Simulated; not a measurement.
Energy ranking of Bi₂Se₃ structures

All numbers below come from DFT PBE, scalar-relativistic, plane waves, PAW. All cells share a 420 eV cutoff and Γ-centred k meshes spaced at most about 0.3 Å⁻¹ (about 0.25 or finer for metals, 2π included). No spin polarisation.

Formation energies are uncorrected and refer to the elements' standard structures at the same level.

Temperature and zero-point effects are left out. The comparison covers the computed candidates alone. Weakly bound directions are ill-defined at this level, which has no dispersion term (R-3m, P-3m1, P3m1), and this can change margins and order among such cells. Spin–orbit coupling, which can matter for Bi, is left out. Kohn–Sham gaps at this level usually fall short of measured ones. The missing spin–orbit coupling can work the other way here. The reference form of Se is held partly by dispersion forces, which this level lacks.

Invented guesses and database cells were relaxed alike, and ends that match in structure were merged. ΔE counts from the first row. Coordination counts Se atoms around Bi (those within 1.25 times the shortest such distance or 1.15 times the sum of covalent radii; a plus sign parts nearer from farther groups; the shortest distance is added where it is long for a bond; a slash parts the counts of unlike sites). The ends were matched against large subsets of the Crystallography Open Database and the Materials Project, so a missing match doesn't prove that a structure is unreported.

```csv
#,reached from,type and space group,atoms,Å³/atom,coordination,ΔE (meV/atom),gap on mesh (eV),in databases
1,a cell as deposited in COD,"tetradymite, R-3m (No. 166)",5,31.8,Bi 6,0,0.69,COD
2,Mg3As2 type (P-3m1),P-3m1 (No. 164),5,32.4,Bi 6,1,0.78,no match
3,Fe2O3 type (R-3c),"corundum, R-3c (No. 167)",10,32.3,Bi 6,61,0.84,no match
4,"B2Pt3 type (Cm), changed on relaxing",P3m1 (No. 156),5,32.0,Bi 3+3/6,71,0.79,no match
5,P2Rh3 type (P-4m2),P-4m2 (No. 115),5,28.4,Bi 7,120,0.47,no match
6,random cell,P6/mmm (No. 191),10,30.4,Bi 4/6 from 3.3 Å,389,0.00,no match
```

The first two are tied within the noise. The first: Space group R-3m (No. 166), trigonal, a = 4.191 Å, c = 31.398 Å. Bi is surrounded by 3 Se at 2.88 Å and 3 Se at 3.11 Å; Se on a site of symmetry -3m is surrounded by 6 Bi at 3.11 Å; Se on a site of symmetry 3m is surrounded by 3 Bi at 2.88 Å. Its energy over the elements is −0.392 eV/atom. It is a structure that the Crystallography Open Database (COD) lists.

Space group R-3m:H (No. 166). a = 4.191 Å, b = 4.191 Å, c = 31.398 Å, α = 90.00°, β = 90.00°, γ = 120.00°
| atom | site | symmetry | x | y | z |
| --- | --- | --- | --- | --- | --- |
| Bi | 6c | 3m | 0.6667 | 0.3333 | 0.7288 |
| Se | 3a | -3m | 0.0000 | 0.0000 | 0.0000 |
| Se | 6c | 3m | 0.3333 | 0.6667 | 0.8882 |

The second: Space group P-3m1 (No. 164), trigonal, a = 4.185 Å, c = 10.686 Å. Around Bi lie 3 Se at 2.88 Å and 3 Se at 3.11 Å; Se on a site of symmetry 3m has 3 Bi at 2.88 Å; Se on a site of symmetry -3m is surrounded by 6 Bi at 3.11 Å. Counting Se atoms around Bi, the first and the second both have Bi 6. Cells relaxed within their symmetry can be saddle points.
